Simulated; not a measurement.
# PbClF

```xyz
6
Lattice="4.1062 0.0000 0.0000 0.0000 4.1062 0.0000 0.0000 0.0000 7.2264" Properties=species:S:1:pos:R:3 pbc="T T T"
Pb    2.0531    0.0000    1.4850
Pb    0.0000    2.0531    5.7414
Cl    2.0531    0.0000    4.6863
Cl    0.0000    2.0531    2.5401
F     0.0000    0.0000    0.0000
F     2.0531    2.0531    0.0000
```

Atom numbers follow the list: Pb1, Pb2, Cl3, Cl4, F5, F6.

The cell is COD entry 1536802, as deposited and not checked against the literature; nothing was relaxed.

Spin–orbit coupling is left out, though it moves levels of the heavy atoms by tenths of an eV or more.

Levels of theory: DFT, PBE, all-electron LAPW, scalar-relativistic; DFT, PBE, PAW with the program's default frozen-core files, scalar-relativistic.

For LAPW: a Γ-centred 5×5×3 k mesh, Fermi–Dirac smearing of 0.01 eV, basis error target 0.5 meV/atom, no spin polarisation. PAW takes a cutoff of 420 eV at this cell. The runs share mesh, smearing and spin set-up. Values come from LAPW unless marked.

* Pressure at this cell: 2.39 GPa
* Band gap: 3.46 eV, direct at Z (0, 0, 0.5)
* Stress xx, yy, zz (compression positive): 2.35, 2.35, 2.49 GPa
* Largest force: 0.167 eV/Å on Pb1
* Löwdin charges (with 0.13 e of the cell spilling out of the atomic basis, so their sizes and signs hang on that basis): Pb1 0.93, Cl3 -0.36, F5 -0.50 e
* Bader charges (from the PAW run): Pb1 +1.46, Cl3 -0.68, F5 -0.77 e
* Volume per atom: 137.0 bohr³

Timing: of two timed runs behind this (inputs of 6 atoms), the shorter took 18 s of wall time and the longer 32 s, on 2 threads (processor not recorded). The program was a development build.
